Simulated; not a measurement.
**K2Cr2AsHO10: field gradients at two levels of theory**

Cell: a computed structure from the Materials Project (it need not be an observed phase), taken as it stands.

Space group P3_2 (No. 145); a = 7.8441, c = 14.7455 Å, γ = 120.00°.

| site | Wyckoff | site symmetry | x | y | z |
| --- | --- | --- | --- | --- | --- |
| K1 | 3a | 1 | 0.3540 | 0.2334 | 0.6800 |
| K4 | 3a | 1 | 0.7299 | 0.0574 | 0.8522 |
| Cr7 | 3a | 1 | 0.9132 | 0.6640 | 0.7638 |
| Cr10 | 3a | 1 | 0.3282 | 0.2380 | 0.9404 |
| H | 3a | 1 | 0.2967 | 0.6323 | 0.6439 |
| As | 3a | 1 | 0.2293 | 0.5422 | 0.8355 |
| O19 | 3a | 1 | 0.7474 | 0.5235 | 0.6900 |
| O22 | 3a | 1 | 0.8236 | 0.7575 | 0.8351 |
| O25 | 3a | 1 | 0.1008 | 0.8355 | 0.7103 |
| O28 | 3a | 1 | 0.9937 | 0.5164 | 0.8314 |
| O31 | 3a | 1 | 0.3423 | 0.5804 | 0.7358 |
| O34 | 3a | 1 | 0.3799 | 0.7301 | 0.9097 |
| O37 | 3a | 1 | 0.1660 | 0.3116 | 0.8814 |
| O40 | 3a | 1 | 0.1892 | 0.0410 | 0.9992 |
| O43 | 3a | 1 | 0.4564 | 0.1987 | 0.8650 |
| O46 | 3a | 1 | 0.4729 | 0.4146 | 0.0085 |

One atom of each set is listed.

First run. Method: Kohn–Sham DFT, PBE, plane waves and PAW, scalar-relativistic, 420 eV cutoff, Γ-centred 4×4×2 k-points, Fermi–Dirac smearing 0.02 eV.

```json
{"site": "K1", "V_zz (10²¹ V/m²)": "1.67", "η": "0.28"}
{"site": "K4", "V_zz (10²¹ V/m²)": "-0.58", "η": "0.76"}
{"site": "Cr7", "V_zz (10²¹ V/m²)": "5.55", "η": "0.20"}
{"site": "Cr10", "V_zz (10²¹ V/m²)": "5.64", "η": "0.21"}
{"site": "H", "V_zz (10²¹ V/m²)": "1.94", "η": "0.20"}
{"site": "As", "V_zz (10²¹ V/m²)": "-9.22", "η": "0.09"}
{"site": "O22", "V_zz (10²¹ V/m²)": "-4.94", "η": "0.79"}
{"site": "O25", "V_zz (10²¹ V/m²)": "-5.50", "η": "0.93"}
{"site": "O28", "V_zz (10²¹ V/m²)": "12.49", "η": "0.44"}
{"site": "O31", "V_zz (10²¹ V/m²)": "15.65", "η": "0.20"}
{"site": "O34", "V_zz (10²¹ V/m²)": "13.60", "η": "0.86"}
{"site": "O37", "V_zz (10²¹ V/m²)": "12.64", "η": "0.49"}
{"site": "O43", "V_zz (10²¹ V/m²)": "-4.96", "η": "0.70"}
{"site": "O46", "V_zz (10²¹ V/m²)": "-5.47", "η": "0.82"}
```

Second run. The same atoms and settings, except that the gradients are read without the response of the frozen cores to their surroundings (frozen_core: stored), which the first run includes.

Question: What does the second run give?

Answer: 

| site | V_zz | η | change of V_zz |
| --- | --- | --- | --- |
| K1 | 1.63 | 0.28 | -0.04 |
| K4 | -0.56 | 0.79 | +0.02 |
| Cr7 | 5.74 | 0.20 | +0.19 |
| Cr10 | 5.83 | 0.21 | +0.19 |
| H | 1.94 | 0.20 | 0.00 |
| As | -8.67 | 0.09 | +0.55 |
| O22 | -5.09 | 0.78 | -0.15 |
| O25 | -5.66 | 0.91 | -0.16 |
| O28 | 12.82 | 0.44 | +0.33 |
| O31 | 16.07 | 0.20 | +0.42 |
| O34 | 13.95 | 0.86 | +0.35 |
| O37 | 12.98 | 0.49 | +0.34 |
| O43 | -5.10 | 0.69 | -0.14 |
| O46 | -5.62 | 0.80 | -0.15 |

The largest change of V_zz is on As, from -9.22 to -8.67. In per cent, |V_zz| changes by -3 on K, +3 on Cr, 0 on H, -6 on As, +3 on O (all sites that start above 0.5). The table leaves out 2 of the 16 sites, with |V_zz| up to 5.17; their tensors move by 0.15 at most along any direction. The statements above cover all sites.

The largest force is 0.8 eV/Å, so the atoms aren't at the calculated equilibrium and relaxing them would move these values.

Cost: of two timed runs behind this (inputs of 48 atoms), the shorter took 4.5 min of wall time and the longer 4.7 min, on one thread of Arm Neoverse V2. Launch command: `dft run input.yaml --threads 1 --pin off --max-ram 3072MiB --backend cpu --events-out ev --progress --plain --runs-dir out`. The hosts were shared with other jobs. The program was a development build.
